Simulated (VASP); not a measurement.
# CdTe (F-43m) in VASP: notebook

Aim: see how the results for CdTe move with the level of theory and the settings. Levels: PBE+D3(BJ), PBE. Tasks: single point.

Program: VASP 6.6.1. These are calculated values, not measurements. Logs are shortened: lines on timing, memory, paths and dates and some standing lists are left out, and cuts for length are marked.

**Measured values to compare with.**

A printed reference work, data compilation reports, for a bulk crystal of CdTe at 0 K: band gap 1.607 eV.

How close the calculation comes is told below.

### Step 1. The crystal as given

It takes space group F-43m (No. 216, cubic). The conventional cell has a = 6.410 Å, b = 6.410 Å, c = 6.410 Å, α = 90.00°, β = 90.00°, γ = 90.00°. Te (site symmetry -43m) is surrounded by 4 Cd at 2.78 Å. Cd (site symmetry -43m) has 4 Te at 2.78 Å as nearest neighbours.

### Step 2. Single point, PBE+D3(BJ), non-collinear spin, zero start, spin-orbit coupling (atoms moved at random, drawn with an rms of 0.05 Å)

Input file INCAR:

```
PREC = Accurate
ENCUT = 520
EDIFF = 1E-6
ISMEAR = 0
SIGMA = 0.01
LREAL = F
LASPH = T
NELM = 150
ALGO = Normal
ISIF = 2
LWAVE = F
LCHARG = F
LNONCOLLINEAR = T
MAGMOM = 0 0 0 0 0 0
LORBIT = 11
LSORBIT = T
GGA_COMPAT = F
LORBMOM = T
GGA = PE
IVDW = 12
NBANDS = 30
```

Input file KPOINTS:

```
regular mesh
0
Gamma
  7 7 7
```

Input file POSCAR:

```
CdTe
1.0
    0.0000000000      3.2050000000      3.2050000000
    3.2050000000      0.0000000000      3.2050000000
    3.2050000000      3.2050000000      0.0000000000
Te Cd
1 1
Direct
    0.7613310000      0.7441190000      0.7491890000
    0.0136060000      0.0004060000     -0.0031540000
```

Potentials or basis: VASP PAW PBE potentials, release 64 (Te, Cd).

The run is started by

```sh
cat potpaw_PBE.64/Te/POTCAR potpaw_PBE.64/Cd/POTCAR > POTCAR
mpirun -np 1 vasp_ncl > vasp.out
```

OUTCAR:

```text
PREC = Accurate
   ENCUT = 520
   EDIFF = 1E-6
   ISMEAR = 0
   LREAL = F
   LASPH = T
   NELM = 150
   ISIF = 2
   LNONCOLLINEAR = T
   LORBIT = 11
   LSORBIT = T
   GGA = PE
   IVDW = 12
 IVDW          = 12

 ion  position               nearest neighbor table
   1  0.761  0.744  0.749-   2 2.75   2 2.77   2 2.78   2 2.80
   2  0.014  0.000  0.997-   1 2.75   1 2.77   1 2.78   1 2.80

  LATTYP: Found a face centered cubic cell.
 ALAT       =     6.4100000000

  Lattice vectors:

 A1 = (   0.0000000000,   3.2050000000,   3.2050000000)
 A2 = (   3.2050000000,   0.0000000000,   3.2050000000)
 A3 = (   3.2050000000,   3.2050000000,   0.0000000000)

Analysis of symmetry for initial positions (statically):
=====================================================================
 Subroutine PRICEL returns:
 Original cell was already a primitive cell.

 Routine SETGRP: Setting up the symmetry group for a
 face centered cubic supercell.

 Subroutine GETGRP returns: Found  1 space group operations
 (whereof  1 operations were pure point group operations)
 out of a pool of 48 trial point group operations.

The static configuration has the point symmetry C_1 .

Analysis of symmetry for dynamics (positions and initial velocities):
=====================================================================
 Subroutine PRICEL returns:
 Original cell was already a primitive cell.

 Routine SETGRP: Setting up the symmetry group for a
 face centered cubic supercell.

 Subroutine GETGRP returns: Found  1 space group operations
 (whereof  1 operations were pure point group operations)
 out of a pool of 48 trial point group operations.

The dynamic configuration has the point symmetry C_1 .

Analysis of structural, dynamic, and magnetic symmetry:
=====================================================================
 Subroutine PRICEL returns:
 Original cell was already a primitive cell.

 Routine SETGRP: Setting up the symmetry group for a
 face centered cubic supercell.

 Subroutine GETGRP returns: Found  1 space group operations
 (whereof  1 operations were pure point group operations)
 out of a pool of 48 trial point group operations.

The overall configuration has the point symmetry C_1 .

 Subroutine INISYM returns: Found  1 space group operations
 (whereof  1 operations are pure point group operations),
 and found     1 'primitive' translations

----------------------------------------------------------------------------------------

                                     Primitive cell

  volume of cell :      65.8437

  direct lattice vectors                    reciprocal lattice vectors
     0.000000000  3.205000000  3.205000000    -0.156006240  0.156006240  0.156006240
     3.205000000  0.000000000  3.205000000     0.156006240 -0.156006240  0.156006240
     3.205000000  3.205000000  0.000000000     0.156006240  0.156006240 -0.156006240

  length of vectors
     4.532554467  4.532554467  4.532554467     0.270210734  0.270210734  0.270210734

  position of ions in fractional coordinates (direct lattice)
     0.761331000  0.744119000  0.749189000
     0.013606000  0.000406000  0.996846000

  ion indices of the primitive-cell ions
   primitive index   ion index
                 1           1
                 2           2

----------------------------------------------------------------------------------------

 KPOINTS: regular mesh

Automatic generation of k-mesh.
 Grid dimensions read from file:
 generate k-points for:    7    7    7

 Generating k-lattice:

  Cartesian coordinates                     Fractional coordinates (reciprocal lattice)
    -0.022286606  0.022286606  0.022286606     0.142857143  0.000000000  0.000000000
     0.022286606 -0.022286606  0.022286606     0.000000000  0.142857143  0.000000000
[... 101 lines left out ...]

 number of electron      17.9999998 magnetization       0.0000000      0.0000000      0.0000000

 Free energy of the ion-electron system (eV)
  ---------------------------------------------------
  ext. energy  EPLUGINS =         0.00000000
  ---------------------------------------------------
  free energy    TOTEN  =        -4.84850054 eV

  energy without entropy =       -4.84850054  energy(sigma->0) =       -4.84850054

 E-fermi :   3.0018     XC(G=0):  -8.7317

 val. band max:        2.9429544584   @ k =   0.0000   0.0000   0.0000
 cond. band min:       3.5312165370   @ k =   0.0000   0.0000   0.0000
 fundamental gap:      0.5882620785
 Fermi energy:         3.0018164241

 k-point     1 :       0.0000    0.0000    0.0000
  band No.  band energies     occupation
      1      -8.7074      1.00000
      2      -8.7074      1.00000
      3      -6.0674      1.00000
      4      -6.0674      1.00000
      5      -6.0479      1.00000
      6      -6.0479      1.00000
[... 781 lines left out ...]
     29      12.4559      0.00000
     30      12.4623      0.00000

 [... further k-points ...]

------------------------ aborting loop because EDIFF is reached ----------------------------------------

 Edisp (eV)   -0.71064

 E8    (eV) :    -0.3199

  FORCE on cell =-STRESS in cart. coord.  units (eV):
  Direction    XX          YY          ZZ          XY          YZ          ZX
  --------------------------------------------------------------------------------------
  -------------------------------------------------------------------------------------
  Total       1.00357     1.00509     0.99805    -0.21964    -0.10139     0.00823
  in kB      24.41993    24.45694    24.28555    -5.34456    -2.46718     0.20019
  external pressure =       24.39 kB  Pullay stress =        0.00 kB

 VOLUME and BASIS-vectors are now :
 -----------------------------------------------------------------------------
  energy-cutoff  :      520.00
  volume of cell :       65.84
      direct lattice vectors                 reciprocal lattice vectors
     0.000000000  3.205000000  3.205000000    -0.156006240  0.156006240  0.156006240
     3.205000000  0.000000000  3.205000000     0.156006240 -0.156006240  0.156006240
     3.205000000  3.205000000  0.000000000     0.156006240  0.156006240 -0.156006240

 POSITION                                       TOTAL-FORCE (eV/Angst)
 -----------------------------------------------------------------------------------
      4.78605      4.84122      4.82497         0.067174     -0.007189      0.145099
      3.19619      3.23850      0.04491        -0.067174      0.007189     -0.145099
 -----------------------------------------------------------------------------------
    total drift:                               -0.000224     -0.000296     -0.000021

  FREE ENERGIE OF THE ION-ELECTRON SYSTEM (eV)
  ---------------------------------------------------
  free  energy   TOTEN  =        -5.5591435818 eV

  energy  without entropy=       -5.5591435818  energy(sigma->0) =       -5.55914358

 orbital moment (x)

 # of ion     p       d       tot
 ----------------------------------------
  1        -0.000   0.000  -0.000
  2        -0.000  -0.000  -0.000
 ----------------------------------------
           -0.000  -0.000  -0.000

 orbital moment (y)

 # of ion     p       d       tot
 ----------------------------------------
  1        -0.000   0.000  -0.000
  2         0.000   0.000   0.000
 ----------------------------------------
           -0.000   0.000   0.000

 orbital moment (z)

 # of ion     p       d       tot
 ----------------------------------------
  1         0.000   0.000   0.000
  2         0.000  -0.000  -0.000
 ----------------------------------------
            0.000  -0.000  -0.000

 Spin-Orbit-Coupling matrix elements

 Ion:    1  E_soc:     -0.1921436
 l=   1
     0.0000000    -0.0319430    -0.0319419
    -0.0319430     0.0000000    -0.0319432
    -0.0319419    -0.0319432     0.0000000
 l=   2
     0.0000000    -0.0000319     0.0000000    -0.0000319    -0.0000494
    -0.0000319     0.0000000    -0.0000370    -0.0000319    -0.0000123
     0.0000000    -0.0000370     0.0000000    -0.0000370     0.0000000
    -0.0000319    -0.0000319    -0.0000370     0.0000000    -0.0000123
    -0.0000494    -0.0000123     0.0000000    -0.0000123     0.0000000
 l=   3
     0.0000000     0.0000000     0.0000000     0.0000000     0.0000000     0.0000000     0.0000000
     0.0000000     0.0000000     0.0000000     0.0000000     0.0000000     0.0000000     0.0000000
     0.0000000     0.0000000     0.0000000     0.0000000     0.0000000     0.0000000     0.0000000
     0.0000000     0.0000000     0.0000000     0.0000000     0.0000000     0.0000000     0.0000000
     0.0000000     0.0000000     0.0000000     0.0000000     0.0000000     0.0000000     0.0000000
     0.0000000     0.0000000     0.0000000     0.0000000     0.0000000     0.0000000     0.0000000
     0.0000000     0.0000000     0.0000000     0.0000000     0.0000000     0.0000000     0.0000000

 Ion:    2  E_soc:     -0.0619500
 l=   1
     0.0000000    -0.0033286    -0.0033304
    -0.0033286     0.0000000    -0.0033282
    -0.0033304    -0.0033282     0.0000000
 l=   2
     0.0000000    -0.0014081     0.0000000    -0.0014081    -0.0055877
    -0.0014081     0.0000000    -0.0041908    -0.0014081    -0.0013970
     0.0000000    -0.0041908     0.0000000    -0.0041908     0.0000000
    -0.0014081    -0.0014081    -0.0041908     0.0000000    -0.0013970
    -0.0055877    -0.0013970     0.0000000    -0.0013970     0.0000000
 l=   3
     0.0000000     0.0000000     0.0000000     0.0000000     0.0000000     0.0000000     0.0000000
     0.0000000     0.0000000     0.0000000     0.0000000     0.0000000     0.0000000     0.0000000
     0.0000000     0.0000000     0.0000000     0.0000000     0.0000000     0.0000000     0.0000000
     0.0000000     0.0000000     0.0000000     0.0000000     0.0000000     0.0000000     0.0000000
     0.0000000     0.0000000     0.0000000     0.0000000     0.0000000     0.0000000     0.0000000
     0.0000000     0.0000000     0.0000000     0.0000000     0.0000000     0.0000000     0.0000000
     0.0000000     0.0000000     0.0000000     0.0000000     0.0000000     0.0000000     0.0000000

 total charge

# of ion       s       p       d       tot
------------------------------------------
    1        1.349   2.078   0.024   3.451
    2        0.477   0.338   9.530  10.345
--------------------------------------------------
tot          1.827   2.417   9.554  13.797

 magnetization (x)

# of ion       s       p       d       tot
------------------------------------------
    1        0.000  -0.000   0.000   0.000
    2        0.000   0.000  -0.000   0.000
--------------------------------------------------
tot          0.000  -0.000  -0.000   0.000

 magnetization (y)

# of ion       s       p       d       tot
------------------------------------------
    1        0.000   0.000  -0.000   0.000
    2        0.000  -0.000   0.000   0.000
--------------------------------------------------
tot          0.000   0.000   0.000   0.000

 magnetization (z)

# of ion       s       p       d       tot
------------------------------------------
    1        0.000   0.000   0.000   0.000
    2        0.000   0.000   0.000   0.000
--------------------------------------------------
tot          0.000   0.000   0.000   0.000
```

Run time: 10 min. Hardware: 1 thread of Intel Xeon 6975P-C (Granite Rapids), shared host; peak memory 1.1 GiB.

What came out:

```
Free energy                                           : -5.5591 eV
Pressure                                              : 2.4 GPa
Largest force                                         : 0.160 eV/Å
Net moment                                            : 0.00 μB per cell
Valence electrons inside the program's atomic spheres : Te 3.45; Cd 10.35
Dispersion energy per atom                            : -0.355 eV
```

Forces on the atoms (eV/Å):
```
Te   0.067 -0.007  0.145
Cd  -0.067  0.007 -0.145
```

Moments on the atoms (μB; x, y, z):
```
Te  0.00 0.00 0.00
Cd  0.00 0.00 0.00
```

### Step 3. Single point, PBE

Input file INCAR:

```
PREC     = Accurate       # precision mode
ENCUT    = 520            # plane-wave cutoff, eV
EDIFF    = 1E-6           # SCF threshold, eV
ISMEAR   = 0              # smearing method
SIGMA    = 0.025          # smearing width, eV
LREAL    = F              # projectors in reciprocal space
LASPH    = T              # aspherical terms in the spheres
NELM     = 100            # most SCF steps
ALGO     = Normal         # electronic algorithm
ISIF     = 2              # what is computed and relaxed
LWAVE    = F              # write WAVECAR
LCHARG   = T              # write CHGCAR
GGA      = PE             # functional
LELF     = T              # ELF
LVHAR    = T            
NBANDS   = 16             # bands
```

Input file KPOINTS:

```
Automatic mesh
0
Gamma
  7 7 7
```

Input file POSCAR:

```
CdTe
1.0
    0.0000000000      3.2050000000      3.2050000000
    3.2050000000      0.0000000000      3.2050000000
    3.2050000000      3.2050000000      0.0000000000
Te Cd
1 1
Direct
    0.7500000000      0.7500000000      0.7500000000
    0.0000000000      0.0000000000      0.0000000000
```

Potentials or basis: VASP PAW PBE potentials, release 64 (Te, Cd).

The run is started by

```sh
cat potpaw_PBE.64/Te/POTCAR potpaw_PBE.64/Cd/POTCAR > POTCAR
mpirun -np 1 vasp_std > vasp.out
```

OUTCAR:

```text
PREC = Accurate
   ENCUT = 520
   EDIFF = 1E-6
   ISMEAR = 0
   LREAL = F
   LASPH = T
   NELM = 100
   ISIF = 2
   GGA = PE

 ion  position               nearest neighbor table
   1  0.750  0.750  0.750-   2 2.78   2 2.78   2 2.78   2 2.78
   2  0.000  0.000  0.000-   1 2.78   1 2.78   1 2.78   1 2.78

  LATTYP: Found a face centered cubic cell.
 ALAT       =     6.4100000000

  Lattice vectors:

 A1 = (   0.0000000000,   3.2050000000,   3.2050000000)
 A2 = (   3.2050000000,   0.0000000000,   3.2050000000)
 A3 = (   3.2050000000,   3.2050000000,   0.0000000000)

Analysis of symmetry for initial positions (statically):
=====================================================================
 Subroutine PRICEL returns:
 Original cell was already a primitive cell.

 Routine SETGRP: Setting up the symmetry group for a
 face centered cubic supercell.

 Subroutine GETGRP returns: Found 24 space group operations
 (whereof 24 operations were pure point group operations)
 out of a pool of 48 trial point group operations.

The static configuration has the point symmetry T_d .

Analysis of symmetry for dynamics (positions and initial velocities):
[... 155 lines left out ...]

 E-fermi :   2.8365     XC(G=0):  -8.7320

 val. band max:        2.6549401973   @ k =   0.0000   0.0000   0.0000
 cond. band min:       3.5280153606   @ k =   0.0000   0.0000   0.0000
 fundamental gap:      0.8730751633
 Fermi energy:         2.8364505855

 k-point     1 :       0.0000    0.0000    0.0000
  band No.  band energies     occupation
      1      -8.7136      2.00000
      2      -5.7519      2.00000
      3      -5.7519      2.00000
      4      -5.7519      2.00000
      5      -5.4661      2.00000
      6      -5.4661      2.00000
[... 357 lines left out ...]
      3      -5.6105      2.00000
      4      -5.5011      2.00000
      5      -5.4631      2.00000
      6      -4.8684      2.00000
[... 8 lines left out ...]
     15      12.9031      0.00000
     16      14.8133      0.00000

------------------------ aborting loop because EDIFF is reached ----------------------------------------

  FORCE on cell =-STRESS in cart. coord.  units (eV):
  Direction    XX          YY          ZZ          XY          YZ          ZX
  --------------------------------------------------------------------------------------
  -------------------------------------------------------------------------------------
  Total        1.8078870      1.8078870      1.8078870      0.0000000      0.0000000      0.0000000
  in kB       43.9913994     43.9913994     43.9913994      0.0000000      0.0000000      0.0000000
  external PRESSURE =      43.9913994 kB  Pullay stress =       0.0000000 kB

 VOLUME and BASIS-vectors are now :
 -----------------------------------------------------------------------------
  energy-cutoff  :      520.00
  volume of cell :       65.84
      direct lattice vectors                 reciprocal lattice vectors
     0.000000000  3.205000000  3.205000000    -0.156006240  0.156006240  0.156006240
     3.205000000  0.000000000  3.205000000     0.156006240 -0.156006240  0.156006240
     3.205000000  3.205000000  0.000000000     0.156006240  0.156006240 -0.156006240

 POSITION                                       TOTAL-FORCE (eV/Angst)
 -----------------------------------------------------------------------------------
      4.80750      4.80750      4.80750         0.000000      0.000000      0.000000
      0.00000      0.00000      0.00000        -0.000000     -0.000000     -0.000000
 -----------------------------------------------------------------------------------
    total drift:                                0.000000      0.000000      0.000000

  FREE ENERGIE OF THE ION-ELECTRON SYSTEM (eV)
  ---------------------------------------------------
  free  energy   TOTEN  =        -4.7252517105 eV

  energy  without entropy=       -4.7252517105  energy(sigma->0) =       -4.72525171
```

OSZICAR:

```text
N       E                     dE             d eps       ncg     rms          rms(c)
DAV:   1     0.101388170175E+03    0.10139E+03   -0.82818E+03   640   0.978E+02
DAV:   2    -0.120705886986E+01   -0.10260E+03   -0.97290E+02   760   0.238E+02
DAV:   3    -0.491755819196E+01   -0.37105E+01   -0.37042E+01   792   0.471E+01
DAV:   4    -0.495332668707E+01   -0.35768E-01   -0.35766E-01   952   0.395E+00
DAV:   5    -0.495340755717E+01   -0.80870E-04   -0.80870E-04   840   0.184E-01    0.603E+00
DAV:   6    -0.473989901446E+01    0.21351E+00   -0.36822E-01   744   0.754E+00    0.485E+00
DAV:   7    -0.472403009876E+01    0.15869E-01   -0.11294E-01   760   0.220E+00    0.180E+00
DAV:   8    -0.472485585260E+01   -0.82575E-03   -0.11478E-02   720   0.124E+00    0.495E-01
DAV:   9    -0.472515873716E+01   -0.30288E-03   -0.95537E-04   800   0.336E-01    0.120E-01
DAV:  10    -0.472521566608E+01   -0.56929E-04   -0.11368E-04   808   0.102E-01    0.563E-02
DAV:  11    -0.472525269048E+01   -0.37024E-04   -0.71835E-05   712   0.591E-02    0.336E-02
DAV:  12    -0.472525171055E+01    0.97994E-06   -0.29635E-06   760   0.160E-02
   1 F= -.47252517E+01 E0= -.47252517E+01  d E =-.157735E-26
```

stdout:

```text
POSCAR found type information on POSCAR TeCd
 POSCAR found :  2 types and       2 ions
 scaLAPACK will be used
 LDA part: xc-table for (Slater+PW92), standard interpolation
 POSCAR, INCAR and KPOINTS ok, starting setup
 FFT: planning ... GRIDC
 FFT: planning ... GRID_SOFT
 FFT: planning ... GRID
 WAVECAR not read
 entering main loop
```

It took 28 s on 1 thread of AMD EPYC 7R13 (Zen 3), shared host; peak memory 0.18 GiB.

What came out:

- Free energy: -4.7253 eV
- Pressure: 4.4 GPa
- Band gap on the k mesh: 0.87 eV, direct

Caveat: spin-orbit coupling is left out, which moves the levels of the heavy elements.

### Step 4. How close it comes

Step 3. Measured gap of CdTe: 1.607 eV (0 K; a printed reference work, data compilation). This calculation gives 0.87 eV (-0.73 eV). Spin-orbit coupling on Cd, Te is left out. The value is that of PBE, without temperature or zero-point motion. Semilocal functionals fall short of measured gaps as a rule.
